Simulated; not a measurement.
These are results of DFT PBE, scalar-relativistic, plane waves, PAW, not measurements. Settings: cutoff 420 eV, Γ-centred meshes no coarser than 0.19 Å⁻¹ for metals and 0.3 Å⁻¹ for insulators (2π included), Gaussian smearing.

These are static lattice energies at zero pressure. The comparison covers the computed candidates alone. For metals, differences of a few meV/atom aren't resolved. No run is spin-polarised.

3 distinct structures were compared, and only named types are asked about.

(1) Which is lower for Zr2Se, the fluorite or the MoSi2 (C11b) structure, and by how much?

Results:

(1) The MoSi2 (C11b) structure, by 171 meV/atom. It takes 21.0 Å³/atom against 21.9.

Run times: 5 of the runs behind this (PBE cell relaxation) took 24 s to 18 min of wall time each (median 93 s), on 1 to 8 threads of Arm Neoverse V1 or Intel Xeon Platinum 8375C (Ice Lake), where recorded. Some shared hosts; development build.
